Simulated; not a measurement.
Response of AgI to small distortions

```xyz
2
Lattice="0.0000 3.2365 3.2365 3.2365 0.0000 3.2365 3.2365 3.2365 0.0000" Properties=species:S:1:pos:R:3 pbc="T T T"
Ag    0.0000    0.0000    0.0000
I     4.8548    4.8548    4.8548
```

Atoms are numbered in the order listed.

The cell is COD entry 9008829, as deposited and not checked against the literature; nothing was relaxed. It differs from other determinations.

Spin–orbit coupling is left out, though it moves levels of the heavy atoms by tenths of an eV or more.

Computed with an electronic-structure code, DFT, PBE, all-electron PAW with datasets made for the crystal, scalar-relativistic.

Sampling and basis: a Γ-centred 7×7×7 k mesh, Fermi–Dirac smearing of 0.01 eV, cutoff 240 eV (chosen by the program for this cell), no spin polarisation.

The unchanged cell is at 2.25 GPa, so energy changes include a term −P ΔV where the volume moves.

x, y and z are the Cartesian axes of the cell as listed; fractional coordinates follow a strain, and an engineering shear is twice the off-diagonal strain component.

Vzz stands for the principal value of largest size of the field-gradient tensor, whatever its axis.

Spin–orbit coupling is left out, which moves gradients at and beside heavy atoms by some per cent and at worst by a factor of two.

Q: One change gave: energy change -15 meV/atom; stress change (xx, yy, zz, yz, xz, xy) -2.53, -2.53, -2.27, 0.00, 0.00, 0.00 GPa, compression positive; Vzz in 10²¹ V/m²: Ag1 0 → 0.63 (η = 0.00), I2 0 → -2.42 (η = 0.00); gap on the k mesh 1.34 → 1.31 eV. Which change was it?
A. x and y strained by +4 %, z held
B. z strained by +1.5 % at fixed volume
C. atom 1 (Ag) moved by (0.1414, 0.1414, 0.0000) Å

A: A. For z strained by +1.5 % at fixed volume: energy change under 1 meV/atom; stress change (xx, yy, zz, yz, xz, xy) 0.03, 0.03, -0.08, 0.00, 0.00, 0.00 GPa, compression positive; Vzz in 10²¹ V/m²: Ag1 0 → -0.40 (η = 0.00), I2 0 → 1.48 (η = 0.00); gap on the k mesh 1.34 → 1.33 eV. For atom 1 (Ag) moved by (0.1414, 0.1414, 0.0000) Å: energy change +27 meV/atom; stress change (xx, yy, zz, yz, xz, xy) 0.45, 0.45, 0.75, -1.74, -1.74, 0.66 GPa, compression positive; change of the force on Ag1 (-0.400, -0.400, 0.233) eV/Å; Vzz in 10²¹ V/m²: Ag1 0 → -4.24 (η = 0.89), I2 0 → -8.06 (η = 0.85); gap on the k mesh 1.34 → 1.32 eV.

Q: What force constant does this one finite step give for Ag1 along its displacement (all its periodic images move with it)?

A: k = −ΔF·u/|u|² = 2.83 eV/Å², so the force pulls the atom back.

Cost: 4 timed runs behind this (inputs of 2 atoms) needed 3.5 to 20 s of wall time each, on one thread of AMD EPYC 9R45 (Zen 5) or Intel Xeon Platinum 8259CL (Skylake/Cascade Lake). Launch command: `dft run input.yaml --threads 1 --pin off --max-ram 2048MiB --backend cpu --events-out ev --progress --plain --runs-dir out`. The hosts were shared, so the times are rough. The program was a development build.
